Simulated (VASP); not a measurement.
Crystal: BiClO.

```
Bi Cl O
1.0
     3.88551    0.00000    0.00000
     0.00000    3.88551    0.00000
     0.00000    0.00000    7.34890
Bi Cl O
2 2 2
Direct
  0.00000 0.50000 0.67096
  0.50000 0.00000 0.32904
  0.50000 0.00000 0.85280
  0.00000 0.50000 0.14720
  0.50000 0.50000 0.50000
  0.00000 0.00000 0.50000
```

| Property | Result |
| --- | --- |
| Program | VASP 6.6.1 |
| Task | relaxation of cell and atoms |
| Functional | PBE |
| Potentials or basis | VASP PAW PBE potentials, release 64 (Bi_d, Cl, O) |
| Cutoff | 600 eV |
| k mesh | 7 × 7 × 4 |
| Occupations | fermi-dirac, width 0.05 eV |
| Spin | no spin polarisation |

At the start: pressure 4.2 GPa; volume 18.49 Å³/atom.

Question: Where does the relaxation end?

Answer: Over 17 steps the energy falls by 14.1 meV/atom and the volume is 20.19 Å³/atom (+9.2 %); space group P4/nmm (No. 129, to 0.05 Å).

The path:
| step | energy change (eV) | largest force (eV/Å) | pressure (GPa) | volume (Å³) |
| --- | --- | --- | --- | --- |
| 1 | 0.0000 | 0.3830 | 4.18 | 110.95 |
| 2 | -0.0160 | 0.6924 | -2.79 | 118.88 |
| 3 | -0.0562 | 0.2283 | 0.16 | 115.13 |
| 4 | -0.0604 | 0.1185 | 0.08 | 115.64 |
| 5 | -0.0629 | 0.1172 | -0.03 | 116.42 |
| 6 | -0.0667 | 0.1100 | 0.02 | 116.71 |
| 7 | -0.0748 | 0.0898 | 0.20 | 117.57 |
| 8 | -0.0772 | 0.0559 | 0.74 | 119.20 |
| 9 | -0.0783 | 0.0658 | 0.54 | 118.63 |
| 10 | -0.0806 | 0.0695 | 0.04 | 119.66 |
| 11 | -0.0809 | 0.1038 | -0.18 | 120.14 |
| 12 | -0.0825 | 0.0634 | -0.16 | 120.45 |
| 13 | -0.0839 | 0.0502 | -0.11 | 121.13 |
| 14 | -0.0844 | 0.0406 | 0.03 | 121.04 |
| 15 | -0.0845 | 0.0315 | 0.16 | 120.96 |
| 16 | -0.0846 | 0.0536 | -0.06 | 121.30 |
| 17 | -0.0847 | 0.0198 | 0.02 | 121.16 |

Final structure:
```cif
data_structure
_symmetry_space_group_name_H-M 'P 1'
_symmetry_Int_Tables_number 1
_cell_length_a 3.9164
_cell_length_b 3.9164
_cell_length_c 7.8996
_cell_angle_alpha 90.000
_cell_angle_beta 90.000
_cell_angle_gamma 90.000
_cell_volume 121.16
loop_
_atom_site_label
_atom_site_type_symbol
_atom_site_fract_x
_atom_site_fract_y
_atom_site_fract_z
_atom_site_occupancy
Bi1 Bi 0.00000 0.50000 0.66186 1
Bi2 Bi 0.50000 0.00000 0.33814 1
Cl1 Cl 0.50000 0.00000 0.83620 1
Cl2 Cl 0.00000 0.50000 0.16380 1
O1 O 0.50000 0.50000 0.50000 1
O2 O 0.00000 0.00000 0.50000 1
```

The cell as given is a measured one (18.49 Å³/atom); PBE puts the equilibrium volume +9.2 % from it, thermal expansion not counted.

Time and hardware: the PBE cell relaxation behind this (6 atoms in its input) took 11 min (wall time) on one MPI rank of Intel Xeon 6975P-C (Granite Rapids). Command: `mpirun -np 1 vasp_std > vasp.out`. The host was shared, so the time is rough.
